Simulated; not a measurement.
# Notes on Zr3Au

```xyz
8
Lattice="5.4976 0.0000 0.0000 0.0000 5.4976 0.0000 0.0000 0.0000 5.4976" Properties=species:S:1:pos:R:3 pbc="T T T"
Au    0.0000    0.0000    0.0000
Au    2.7488    2.7488    2.7488
Zr    1.3744    0.0000    2.7488
Zr    2.7488    4.1232    0.0000
Zr    4.1232    0.0000    2.7488
Zr    2.7488    1.3744    0.0000
Zr    0.0000    2.7488    4.1232
Zr    0.0000    2.7488    1.3744
```

The numbers come from plane-wave PAW DFT: PBE, no spin polarisation, 420 eV, 6×6×6 Γ-centred k points, fermi-dirac occupations (width 0.1 eV). Nothing was relaxed.

Task: Are the atoms at rest?

Result: The forces vanish by the symmetry of the sites.

Task: What does the stress say?

Result: The pressure is 1.7 GPa (compression positive), so with the atoms held at these fractions the cell would first expand.

Task: What happens at the Fermi level?

Result: It is a metal, with about 9.2 states/eV a cell as the mean within 0.25 eV of the Fermi level, mostly Zr d (83 %).

Task: How is the charge shared?

Result: Bader charges in e: Zr +0.71, Au -2.12. In the mean Zr gives up most and Au takes most.

Origin: a database entry at a rescaled volume.

Time and hardware: the run behind this (8 atoms in its input) took 71 s of wall time on one thread (processor not recorded). The program was a development build.
